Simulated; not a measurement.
# TePd under changes of volume

One of the cells (21.171 Å³/atom); the others are scaled copies at fixed shape and fractional positions:

```
CELL_PARAMETERS angstrom
4.15210 0.00000 0.00000
-2.07605 3.59582 0.00000
0.00000 0.00000 5.67190
ATOMIC_POSITIONS crystal
Te 0.66667 0.33333 0.75000
Te 0.33333 0.66667 0.25000
Pd 0.00000 0.00000 0.50000
Pd 0.00000 0.00000 0.00000
```

- Program: an electronic-structure code
- Functional: PBE
- Potentials or basis: built-in PAW
- Cutoff: 420 eV (not typed: the program's choice for these potentials)
- k mesh: 7 × 7 × 5
- Occupations: fermi-dirac, width 0.05 eV
- Spin: no spin polarisation

| volume (Å³/atom) | energy over the lowest point (meV/atom) | pressure (GPa) |
| --- | --- | --- |
| 19.900 | ? | ? |
| 20.324 | 51.28 | 10.1 |
| 20.747 | 28.37 | 7.2 |
| 21.171 | 12.71 | 4.7 |
| 21.594 | 3.49 | 2.4 |
| 22.018 | 0.00 | 0.3 |
| 22.441 | 1.59 | -1.5 |

Problem. What does the run at 19.900 Å³/atom give?

Solution. Energy over the lowest point 82.33 meV/atom; pressure 13.4 GPa.

Worked out: A Birch-Murnaghan fit of order 3 (a polynomial in V^(-2/3)) to the other rows has its minimum at 22.09 Å³/atom with B0 = V·E''(V) = 98 GPa and B' = 5.2 at fixed shape and positions, which overstates the stiffness. It gives 82.43 meV/atom at 19.900 Å³/atom, against the run's 82.33, and -dE/dV = 13.5 GPa, against 13.4.

Energies are extrapolated to zero smearing.

Timing: 7 timed runs behind this (PBE single point; inputs of 4 atoms) took 5 to 9.7 s of wall time each (median 7.1 s), on one thread of Intel Xeon at 2.3 GHz. Launch command: `dft run input.yaml --threads 1 --pin off --max-ram 3584MiB --backend cpu --events-out ev --progress --plain --runs-dir out`. The hosts were shared, and the program was a development build.
